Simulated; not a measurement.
SrO:

```
Sr O
1.0
     3.55329    0.00000    0.00000
    -1.77664    3.07724    0.00000
     0.00000    0.00000    6.21730
Sr O
2 2
Cartesian
  1.7766 1.0257 4.6630
  0.0000 2.0515 1.5543
  0.0000 0.0000 3.1087
  0.0000 0.0000 0.0000
```

Measurements of this composition are mostly on another form, of space group No. 225.

Base run:

```yaml
Program: an electronic-structure code
Functional: PBE
Potentials_or_basis: all-electron LAPW, scalar-relativistic
Cutoff: 216 eV (chosen from the basis error)
Basis_error_allowed: 0.001 eV/atom
k_mesh: 9 × 9 × 5
Occupations: fermi-dirac, width 0.05 eV
Spin: no spin polarisation
```

Its results: band gap on the k mesh 3.08 eV, direct; pressure 1.4 GPa.

Question: After a change of settings the same cell gave: band gap on the k mesh 2.94 eV, direct; pressure -2.4 GPa. Which change was it?
A. basis error allowed from 0.001 eV/atom to 0.002 eV/atom
B. functional from PBE to PBEsol; basis error allowed from 0.001 eV/atom to 0.002 eV/atom
C. functional from PBE to r2SCAN; basis error allowed from 0.001 eV/atom to 0.002 eV/atom
D. functional from PBE to LDA; basis error allowed from 0.001 eV/atom to 0.002 eV/atom

Answer: B.

Caveats: an odd mesh through Γ misses points on the zone boundary, where band edges often lie (some runs).

Wall time of the runs with 4 atoms in the input: PBE band structure, 12 s; LDA band structure, 13 s; PBEsol band structure, 13 s; r2SCAN band structure, 14 s; PBE single point, 14 s. They ran on 2 threads of Arm Neoverse V1 or Intel Xeon Platinum 8488C (Sapphire Rapids). Each time covers all that its run computed. The hosts were shared, and the program was a development build.
